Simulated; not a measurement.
Theory: DFT PBE, scalar-relativistic, plane waves, PAW. All cells share a 420 eV cutoff and Γ-centred k meshes spaced at most 0.3 Å⁻¹ (0.19 for metals, 2π included).

Temperature and zero-point effects are left out. The comparison covers the computed candidates alone. The k mesh leaves about 4 meV/atom of noise in metals. No run is spin-polarised.

**Question.** Which of these relaxed structures of NaGa₄ is the lowest in energy?
A.

```
Na Ga
1.0
    -3.14127    3.14127    3.14127
     3.14127   -3.14127    3.14127
     3.14127    3.14127   -3.14127
Na Ga
1 4
Direct
  0.00000 0.00000 0.00000
  0.50000 0.50000 0.50000
  0.50000 0.00000 0.00000
  0.00000 0.00000 0.50000
  0.00000 0.50000 0.00000
```

B.

```
Na Ga
1.0
    -2.13657    2.13657    5.66798
     2.13657   -2.13657    5.66798
     2.13657    2.13657   -5.66798
Na Ga
1 4
Direct
  0.00000 0.00000 0.00000
  0.38929 0.38929 0.00000
  0.61071 0.61071 0.00000
  0.75000 0.25000 0.50000
  0.25000 0.75000 0.50000
```

**Answer.** B. The I4/mmm (No. 139) one; the other lies 573 meV/atom higher.

Run times: 5 of the runs behind this (PBE cell relaxation; inputs of 4 to 5 atoms) took 61 s to 5.4 min of wall time each (median 2.8 min), on one thread of Arm Neoverse N1 (where recorded). Some hosts were shared, and the program was a development build.
